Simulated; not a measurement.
# SrC2 (I4/mmm): reference runs

How does SrC2 come out in PBEsol? The cell is run as given and disturbed.

Everything below comes from runs of the program. Logs are shortened: lines on timing, memory, paths and dates and some standing lists are left out, and cuts for length are marked.

### 1 The structure

Symmetry: I4/mmm, No. 139, tetragonal system. Conventional cell: a = 4.114 Å, b = 4.114 Å, c = 6.766 Å, α = 90.00°, β = 90.00°, γ = 90.00°. Sr (site symmetry 4/mmm) has 10 C at 2.79 to 2.97 Å as nearest neighbours. C (site symmetry 4mm) has 1 C at 1.19 Å as nearest neighbours.

### 2 Single point, PBEsol

The input, input.yaml:

```yaml
crystal:
  lattice:
    - [-2.05715, 2.05715, 3.383]
    - [2.05715, -2.05715, 3.383]
    - [2.05715, 2.05715, -3.383]
  atoms:
    - { symbol: Sr, position: [0.0, 0.0, 0.0] }
    - { symbol: C, position: [0.588, 0.588, 0.0] }
    - { symbol: C, position: [0.412, 0.412, 0.0] }
hamiltonian:
  xc: pbesol
  pseudopotentials: { kind: paw }
kpoints:
  mp_grid: { grid: [9, 9, 9] }
scf:
  occupations: { method: fermi_dirac, width: 0.05 }
output:
  forces: true
  stress: true
  eigenvalues: true
```

Potentials or basis: built-in PAW.

Command:

```sh
$ dft run input.yaml --threads 2 --pin off --max-ram 5632MiB --backend cpu --events-out ev --progress --plain --runs-dir out
```

Standard output:

```text
Warning: RAYON_NUM_THREADS=2 ignored (pool sized by the plan → 2); use --threads N
Engine: dft, aarch64-unknown-linux-gnu
Pseudopotentials: kind: paw
Pseudopotential: Sr, paw, valence charge 10, recommended cutoff 420 eV (normal), Sr.paw
Pseudopotential: C, paw, valence charge 4, recommended cutoff 420 eV (normal), C.paw
Functional definition: PBEsol
  exchange = pbesol_x
  correlation = pbesol_c
Crystal: 3 atoms, lattice volume = 57.266 Å³
Basis set: ecut = 420 eV, 1143 PW (Γ), exchange–correlation on 60×60×60 points (8 copies of the dense FFT grid, shifted against one another)
Bands: 13, of which v1, the nominal top of the filled ones, is band 9 counted from 1 (8 counted from 0)
Symmetry: 16 space group operations
Space group: I4/mmm (ITA 139), of the structure as read, at distance tolerance 3.9e-5 Å
k-points: 75 of 729
Non-local potential: Sr, projectors of the file, l = 0: 3, l = 1: 2, l = 2: 2
Non-local potential: C, projectors of the file, l = 0: 2, l = 1: 2, l = 2: 1
PAW form: soft (Blöchl's): semilocal exchange-correlation on the pseudo side does not see the compensation charge
PAW frozen core: Sr, regenerated for the run's functional, and the local potential with it (the file was generated under x = pbe(κ = 0.804, μ = 0.2195149727645171), c = pbe(β = 0.06672455060314922))
PAW frozen core: C, regenerated for the run's functional, and the local potential with it (the file was generated under x = pbe(κ = 0.804, μ = 0.2195149727645171), c = pbe(β = 0.06672455060314922))
PAW one-centre angular grid: Sr, 110 points (default); XC on 64 Gauss nodes
PAW one-centre angular grid: C, 110 points (default); XC on 64 Gauss nodes
Initial density: superposition of atomic densities (neutral atoms: chi_scale 0, normalization atom), corrected by the library's trained network
Initial wavefunctions: pseudopotential atomic-orbital guess
Functional: x = pbesol(κ = 0.804, μ = 0.12345679012345678), c = pbesol(β = 0.046)
SCF iter   1: F=—  HF=-3985.088491 eV  |F-HF|=—  |Δ(HF+E_count)|=         —  Δρ=5.55e-3  dr2=2.21e-2  ethr=1.77e-3  ⟨swp⟩=7.5  Hψ=7069  notcnv=0
preconditioner: auto → none  [insulator: Δε(μ)=1.740 eV  Ē_g=13.899 eV  σ=0.050 eV  W_gap=1.00  n_scr=14 (ndim 8)  ℏωp=19.6 eV  f_vac=0.000  D(μ)=0.00/eV (n_scr^D=0)  ε∞_Penn≈3.0]
SCF iter   2: F=—  HF=-3985.083479 eV  |F-HF|=—  |Δ(HF+E_count)|=   5.01e-3  Δρ=1.41e-3  dr2=8.07e-4  ethr=1.23e-4  ⟨swp⟩=2.0  Hψ=2165  notcnv=0
SCF iter   3: F=—  HF=-3985.083783 eV  |F-HF|=—  |Δ(HF+E_count)|=   3.04e-4  Δρ=6.14e-4  dr2=1.31e-4  ethr=4.48e-6  ⟨swp⟩=2.5  Hψ=1571  notcnv=0
SCF iter   4: F=—  HF=-3985.083956 eV  |F-HF|=—  |Δ(HF+E_count)|=   1.73e-4  Δρ=2.42e-4  dr2=1.76e-5  ethr=7.26e-7  ⟨swp⟩=2.3  Hψ=1291  notcnv=0
SCF iter   5: F=—  HF=-3985.083985 eV  |F-HF|=—  |Δ(HF+E_count)|=   2.93e-5  Δρ=5.29e-5  dr2=8.24e-7  ethr=9.79e-8  ⟨swp⟩=2.3  Hψ=1347  notcnv=0
SCF iter   6: F=-3985.083987 eV  HF=-3985.083987 eV  |F-HF|=1.49e-8  |Δ(HF+E_count)|=   1.72e-6  Δρ=9.45e-6  dr2=5.25e-8  ethr=5.56e-10  ⟨swp⟩=7.7  Hψ=5572  notcnv=0
SCF 1 converged in 6 iterations: F = -3985.083987 eV  dr2 = 5.25e-8
SCF converged after 6 iterations
Free energy (F): -3985.083987 eV
Harris-Foulkes:  -3985.083987 eV  (|F-HF|=1.49e-8)
Internal energy: -3985.083987 eV  (E = F + TS)
E sigma→0 (E₀):  -3985.083987 eV
Fermi energy:    5.527529 eV
--- Per-component energies (eV) ---
  E_band       = -114.426530
  E_kinetic    = 420.621005
  E_local      = -924.036475  (includes V_loc(G=0)·N_el)
  E_nonlocal   = 261.154113
  E_hartree    = 230.460819
  E_xc         = -265.668166
  E_vxc        = -278.125624  (∫ρ·V_xc dr)
  E_paw        = -2834.997452  (= ΣΔE_a)
  E_vpaw       = -54.961920  (= ΣTr[D̂ρ^β])
  E_aug_tail   = 0.000013  (compensation charges beyond the density's cutoff)
  E_ewald      = -872.794393
  E_core_change = 0.176548  (= ΣΔE_core)
  E_smearing   = -0.000000  (= −TS)
  E_closure    = -0.000000  (closes the sum)
  Σ components = -3985.083987   (vs F -3985.083987, Δ=0.00e0)
--- Forces (eV/Å), atoms counted from 1 ---
  atom   1  Sr     0.00000000     0.00000000     0.00000000
  atom   2  C     -0.00000000    -0.00000000     6.61917817
  atom   3  C      0.00000000    -0.00000000    -6.61917817
  max |Σ_I F_I| component: 1.53e-16 eV/Å
--- Stress (GPa, compression-positive) ---
       -2.189398      -0.000000       0.000000
       -0.000000      -2.189398       0.000000
        0.000000      -0.000000      19.417387
  P = ⅓ Tr σ = 5.0129 GPa (50.129 kbar)
--- Band table (eV; the first three rows and the last of 75) ---
  k-point 0: bands = ["-28.5574", "-10.5623", "-10.5623", "-10.4462", "-8.0726", "2.4015", "2.5702", "3.4682", "3.4682", "8.3212", "8.3212", "9.1330", "9.9085"]
  k-point 1: bands = ["-28.5544", "-10.6349", "-10.5795", "-10.4536", "-7.9640", "2.2966", "2.4759", "3.3543", "3.4009", "7.9832", "8.7911", "9.5565", "10.2894"]
  k-point 2: bands = ["-28.5470", "-10.7551", "-10.6231", "-10.4725", "-7.8054", "2.0774", "2.2983", "3.2767", "3.3952", "7.3118", "10.0307", "10.6670", "10.8805"]
  k-point 74: bands = ["-28.5438", "-10.6576", "-10.6507", "-10.6074", "-7.8998", "1.2484", "2.9694", "3.0833", "4.5147", "8.1160", "10.7762", "11.8039", "12.0304"]
```

Wall time 1.4 s (2 threads of Arm Neoverse V2, shared host); peak memory 0.34 GiB.

Results:

```yaml
Free_energy: -3985.0840 eV
Pressure: 5.0 GPa
Largest_force: 6.619 eV/Å
Band_gap_on_the_k_mesh: 1.85 eV, indirect (least direct gap 2.62 eV)
```

Forces on the atoms (eV/Å):
```
Sr   0.000  0.000  0.000
C    0.000  0.000  6.619
C    0.000  0.000 -6.619
```

Stress tensor (GPa, compression positive):
```
-2.19  0.00  0.00
 0.00 -2.19  0.00
 0.00  0.00 19.42
```

Levels at points of the mesh, in eV from the valence-band top:
| k point | band 6 | band 7 | band 8 | band 9 | band 10 | band 11 | band 12 | band 13 |
| --- | --- | --- | --- | --- | --- | --- | --- | --- |
| (0.00, 0.00, 0.00) | -2.15 | -1.98 | -1.08 | -1.08 | 3.77 | 3.77 | 4.58 | 5.36 |

Caveat: odd divisions of the mesh miss points on the zone boundary, where band edges often lie, so the gap on the mesh can be too wide; the PAW data sets come from PBE, with cores solved anew for the run's functional, which leaves a small shift of forces and pressure; forces of over 1 eV/Å show positions far from the minimum, so gaps and moduli don't describe the material at rest. A k mesh can miss the band edges.

### 3 Single point, PBEsol (atoms moved at random, drawn with an rms of 0.05 Å)

The input, input.yaml:

```yaml
crystal:
  lattice:
    - [-2.05715, 2.05715, 3.383]
    - [2.05715, -2.05715, 3.383]
    - [2.05715, 2.05715, -3.383]
  atoms:
    - { symbol: Sr, position: [0.000446, -0.008418, -0.001578] }
    - { symbol: C, position: [0.600067, 0.594616, 0.016434] }
    - { symbol: C, position: [0.426558, 0.423049, 0.018581] }
hamiltonian:
  xc: pbesol
  pseudopotentials: { kind: paw }
kpoints:
  mp_grid: { grid: [9, 9, 9] }
scf:
  occupations: { method: fermi_dirac, width: 0.05 }
output:
  forces: true
  stress: true
  eigenvalues: true
  write_density: true
  write_potential: true
  elf: true
  volumetric_format: npy
```

Potentials or basis: built-in PAW.

Command:

```sh
$ dft run input.yaml --threads 2 --pin off --max-ram 5632MiB --backend cpu --events-out ev --progress --plain --runs-dir out
```

Standard output:

```text
Warning: RAYON_NUM_THREADS=2 ignored (pool sized by the plan → 2); use --threads N
Engine: dft, aarch64-unknown-linux-gnu
Pseudopotentials: kind: paw
Pseudopotential: Sr, paw, valence charge 10, recommended cutoff 420 eV (normal), Sr.paw
Pseudopotential: C, paw, valence charge 4, recommended cutoff 420 eV (normal), C.paw
Functional definition: PBEsol
  exchange = pbesol_x
  correlation = pbesol_c
Crystal: 3 atoms, lattice volume = 57.266 Å³
Basis set: ecut = 420 eV, 1143 PW (Γ), exchange–correlation on 60×60×60 points (8 copies of the dense FFT grid, shifted against one another)
Bands: 13, of which v1, the nominal top of the filled ones, is band 9 counted from 1 (8 counted from 0)
Symmetry: 1 space group operations
Space group: P1 (ITA 1), of the structure as read, at distance tolerance 3.9e-5 Å
k-points: 365 of 729 (time reversal used)
Non-local potential: Sr, projectors of the file, l = 0: 3, l = 1: 2, l = 2: 2
Non-local potential: C, projectors of the file, l = 0: 2, l = 1: 2, l = 2: 1
PAW form: soft (Blöchl's): semilocal exchange-correlation on the pseudo side does not see the compensation charge
PAW frozen core: Sr, regenerated for the run's functional, and the local potential with it (the file was generated under x = pbe(κ = 0.804, μ = 0.2195149727645171), c = pbe(β = 0.06672455060314922))
PAW frozen core: C, regenerated for the run's functional, and the local potential with it (the file was generated under x = pbe(κ = 0.804, μ = 0.2195149727645171), c = pbe(β = 0.06672455060314922))
PAW one-centre angular grid: Sr, 110 points (default); XC on 64 Gauss nodes
PAW one-centre angular grid: C, 110 points (default); XC on 64 Gauss nodes
Initial density: superposition of atomic densities (neutral atoms: chi_scale 0, normalization atom), corrected by the library's trained network
Initial wavefunctions: pseudopotential atomic-orbital guess
Functional: x = pbesol(κ = 0.804, μ = 0.12345679012345678), c = pbesol(β = 0.046)
SCF iter   1: F=—  HF=-3984.960929 eV  |F-HF|=—  |Δ(HF+E_count)|=         —  Δρ=5.67e-3  dr2=2.29e-2  ethr=1.77e-3  ⟨swp⟩=7.5  Hψ=34919  notcnv=0
[... 11 lines left out ...]
Harris-Foulkes:  -3984.956261 eV  (|F-HF|=9.64e-10)
Internal energy: -3984.956261 eV  (E = F + TS)
E sigma→0 (E₀):  -3984.956261 eV
Fermi energy:    5.546928 eV
--- Per-component energies (eV) ---
  E_band       = -114.877501
  E_kinetic    = 421.706974
  E_local      = -929.341978  (includes V_loc(G=0)·N_el)
  E_nonlocal   = 261.563849
  E_hartree    = 232.388280
  E_xc         = -265.889316
  E_vxc        = -278.406568  (∫ρ·V_xc dr)
  E_paw        = -2835.173148  (= ΣΔE_a)
  E_vpaw       = -55.176785  (= ΣTr[D̂ρ^β])
  E_aug_tail   = 0.000014  (compensation charges beyond the density's cutoff)
  E_ewald      = -870.387483
  E_core_change = 0.176548  (= ΣΔE_core)
  E_smearing   = -0.000000  (= −TS)
  E_closure    = -0.000000  (closes the sum)
  Σ components = -3984.956261   (vs F -3984.956261, Δ=0.00e0)
--- Forces (eV/Å), atoms counted from 1 ---
  atom   1  Sr     0.10051704     0.06341326     0.12023718
  atom   2  C     -0.09967161    -0.03357164     8.47800478
  atom   3  C     -0.00091272    -0.02988300    -8.59829901
  max |Σ_I F_I| component: 6.73e-5 eV/Å
--- Stress (GPa, compression-positive) ---
       -2.232005       0.068921      -0.286727
        0.068921      -2.222946      -0.026922
       -0.286727      -0.026922      25.173201
  P = ⅓ Tr σ = 6.9061 GPa (69.061 kbar)
--- Band table (eV; the first three rows and the last of 365) ---
  k-point 0: bands = ["-28.5772", "-10.5838", "-10.5816", "-10.4639", "-8.1497", "2.3920", "2.6311", "3.3875", "3.3892", "8.3820", "8.3869", "9.1290", "9.9246"]
  k-point 1: bands = ["-28.5742", "-10.6575", "-10.5988", "-10.4712", "-8.0409", "2.2727", "2.5353", "3.3024", "3.3224", "8.0416", "8.8534", "9.5497", "10.2977"]
  k-point 2: bands = ["-28.5668", "-10.7788", "-10.6424", "-10.4899", "-7.8831", "2.0370", "2.3589", "3.2013", "3.3757", "7.3634", "10.0980", "10.6534", "10.8830"]
  k-point 364: bands = ["-28.5611", "-10.8570", "-10.6631", "-10.5112", "-7.8066", "1.4378", "2.4524", "2.9234", "4.0900", "7.9444", "10.5598", "11.1412", "11.5704"]
```

rho_z.tsv:

```text
# z_ang	rho[e/angstrom^3]
# format = dft-planar-average/11
# lattice	-2.057150000	2.057150000	3.383000000
# lattice	2.057150000	-2.057150000	3.383000000
# lattice	2.057150000	2.057150000	-3.383000000
# sites	3
# site	38	-0.021480760	0.014988395	-0.021630902
# site	6	0.022593678	0.045020728	3.986016367
# site	6	0.031005365	0.045442443	2.811360958
0.000000	6.873239e-1
0.148730	6.856453e-1
0.297459	6.619748e-1
0.446189	6.161304e-1
0.594918	5.506310e-1
0.743648	4.711483e-1
[... 22 lines left out ...]
4.164426	6.316584e-1
4.313156	6.687171e-1
```

It took 16 s on 2 threads of Arm Neoverse V2, shared host; peak memory 0.57 GiB.

Results:

```yaml
Free_energy: -3984.9563 eV
Pressure: 6.9 GPa
Largest_force: 8.598 eV/Å
Band_gap_on_the_k_mesh: 1.91 eV, indirect (least direct gap 2.66 eV)
```

Forces in eV/Å, atoms in the order of the input:
```
Sr   0.101  0.063  0.120
C   -0.100 -0.034  8.478
C   -0.001 -0.030 -8.598
```

Levels at points of the mesh, in eV from the valence-band top:
```
           k point  band 7  band 8  band 9  band 10  band 11  band 12
(0.00, 0.00, 0.00)   -1.91   -1.15   -1.15     3.84     3.85     4.59
```

Caveat: odd divisions of the mesh miss points on the zone boundary, where band edges often lie, so the gap on the mesh can be too wide; the PAW data sets come from PBE, with cores solved anew for the run's functional, which leaves a small shift of forces and pressure.
